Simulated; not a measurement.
SnSe2O6 — electric field gradients

The cell is a Materials Project structure (computed, not necessarily an observed phase).

Space group Pa-3 (No. 205); a = 8.2342 Å.

```csv
site,Wyckoff,site symmetry,x,y,z
Sn,4a,.-3.,0.5000,0.5000,0.0000
Se,8c,.3.,0.8329,0.1671,0.6671
O,24d,1,0.2446,0.4653,0.4667
```

One atom of each set is listed.

All values are calculated (DFT, r2SCAN, plane waves and PAW, scalar-relativistic, 500 eV cutoff, Γ-centred 3×3×3 k-points, Fermi–Dirac smearing 0.02 eV), not measured.

V_zz is the principal component of the electric field gradient with the largest magnitude, η = (V_xx − V_yy)/V_zz and C_Q = eQV_zz/h.

¹⁷O: I = 5/2, Q = -25.58 mb. Quadrupole moments are those of Pyykkö's year-2017 table.

```tsv
site	atoms	first shell	V_zz (10²¹ V/m²)	η	C_Q (MHz)
Sn	4	6 O at 2.05 Å	1.05	0.00	–
Se	8	3 O at 1.71 Å	-33.5	0.00	–
O	24	1 Se at 1.71 Å, 1 Sn at 2.05 Å, angle 126°	14.52	0.39	-8.98
```

An axis of threefold or higher order runs through Sn and Se, so V_zz lies along it and η is zero. At O V_zz points along the shorter of its two bonds, to Se (within 10°).

Sn, Se have no stable isotope with a ground-state quadrupole moment in the table, so no C_Q is given.

Without spin–orbit coupling (the program notes it for Sn) the gradients can shift by some per cent, and by up to a factor of two, as the program warns. With these PAW files V_zz is typically within 2 to 3 % of all-electron values, but misses above 10 % occur on Sn.

Hardware: 1 thread of Arm Neoverse N1 (aarch64; 8 cores open to the job, memory cap 3.0 GiB, no GPU), a shared host with a load of 0.7 a core. Wall time 3 min, CPU time 3 min, peak memory 2.1 GiB.
